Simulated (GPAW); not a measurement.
Crystal: SnAu (Yuanjiangite).

```
Au Sn
1.0
     4.31400    0.00000    0.00000
    -2.15700    3.73603    0.00000
     0.00000    0.00000    5.51200
Au Sn
2 2
Direct
  0.00000 0.00000 0.50000
  0.00000 0.00000 0.00000
  0.66667 0.33333 0.75000
  0.33333 0.66667 0.25000
```

| Property | Result |
| --- | --- |
| Program | GPAW 26.7.0 |
| Task | single point |
| Functional | PBEsol |
| Potentials or basis | PAW data sets generated in the run's folder for this functional |
| Cutoff | 600 eV |
| Basis | pw |
| k mesh | 7 × 7 × 5 |
| Occupations | fermi-dirac, width 0.05 eV |
| Spin | no spin polarisation |

On this cell: pressure 1.7 GPa; largest force under 0.003 eV/Å; band gap on the k mesh none (metal or under the smearing width).

The same run follows on a disturbed copy (atoms moved at random, drawn with an rms of 0.05 Å):

```xyz
4
Lattice="4.3140 0.0000 0.0000 -2.1570 3.7360 0.0000 0.0000 0.0000 5.5120" Properties=species:S:1:pos:R:3 pbc="T T T"
Au   -0.0114    0.0157    2.7666
Au    0.0217    0.0098   -0.0384
Sn    2.1198    1.2082    4.1282
Sn   -0.0060    2.4964    1.4096
```

Problem. What changes?

Solution. The energy (extrapolated to zero smearing) moves by +7.7 meV/atom; pressure 2.0 GPa; largest force 0.682 eV/Å; band gap on the k mesh none (metal or under the smearing width).

Forces in eV/Å, atoms in the order of the input:
```
Au  -0.119 -0.156 -0.504
Au  -0.194 -0.155  0.635
Sn   0.276  0.287  0.037
Sn   0.037  0.024 -0.168
```

Stress tensor (GPa, compression positive):
```
 1.82  0.42 -0.03
 0.42  0.87 -0.04
-0.03 -0.04  3.23
```

Caveats: with these Cu and Au data sets, volumes or pressures lay over 1.5 % or 2 GPa off other programs in two to four cells of ten.

Run times: of two timed runs behind this (PBEsol single point; inputs of 4 atoms), the shorter took 31 s of wall time and the longer 1.8 min, on one thread of AMD EPYC 9R45 (Zen 5). The hosts were shared, so the times are rough.
